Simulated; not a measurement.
Runs of the program on NiTe2 (Melonite). It takes space group P-3m1 (No. 164, trigonal). Conventional cell: a = 3.861 Å, b = 3.861 Å, c = 5.297 Å, α = 90.00°, β = 90.00°, γ = 120.00°. Te (site symmetry 3m) has 3 Ni at 2.59 Å as nearest neighbours. Around Ni (site symmetry -3m) lie 6 Te at 2.59 Å.

```tsv
task	level	spin	cell	k mesh	points for each segment of the path	gap on the mesh (eV)	pressure (GPa)	moment (μB)	relaxed volume (Å³/atom)	largest force (eV/Å)
band structure	PBEsol	collinear, ferromagnetic start	as given	8 × 8 × 5	14	none	-3.1	0.00	-	0.22
relaxation of cell and atoms	PBEsol	collinear, ferromagnetic start	relaxed	8 × 8 × 5	-	none	0.0	0.00	21.76	-
band structure	LDA	non-collinear, ferromagnetic start, SOC	as given	6 × 6 × 4	14	none	-5.2	0.00	-	0.43
band structure	LDA	collinear, ferromagnetic start	as given	8 × 8 × 5	14	none	(a)	0.00	-	(c)
relaxation of cell and atoms	LDA	collinear, ferromagnetic start	relaxed	8 × 8 × 5	-	none	0.0	0.00	(b)	0.01
```

Alike in all rows: potentials or basis built-in PAW; cutoff (eV) 420; smearing fermi-dirac 0.05 eV.

Q: Fill in the values left out.

A: (a) -5.3; (b) 21.23; (c) 0.37.

Caveats: the PAW data sets come from PBE, with cores solved anew for the run's functional, which leaves a small shift of forces and pressure; the starting moments weren't kept; spin-orbit coupling is left out, which moves the levels of the heavy elements (some runs); the plane-wave basis is chosen anew once the cell has moved, so the energies of steps on either side of that aren't comparable (some runs); the thresholds are loose for stress (some runs).

A k mesh can miss the band edges, and rows without SOC leave out spin-orbit coupling on Te.

A gap of «none» marks a metal or a gap under the smearing width.

Runs at the PBE level aren't shown here.

Wall times with 3 atoms in the input: LDA band structure, 4.8 s; PBEsol band structure, 8.3 s; LDA cell relaxation, 10 s; PBEsol cell relaxation, 18 s; LDA band structure with spin-orbit coupling, 59 s. They ran on 2 threads of AMD EPYC 9R45 (Zen 5) or Intel Xeon 6975P-C (Granite Rapids). Launch command: `dft run input.yaml --threads 2 --pin off --max-ram 5632MiB --backend cpu --events-out ev --progress --plain --runs-dir out`. Each time covers all that its run computed. The hosts were shared, and the program was a development build.
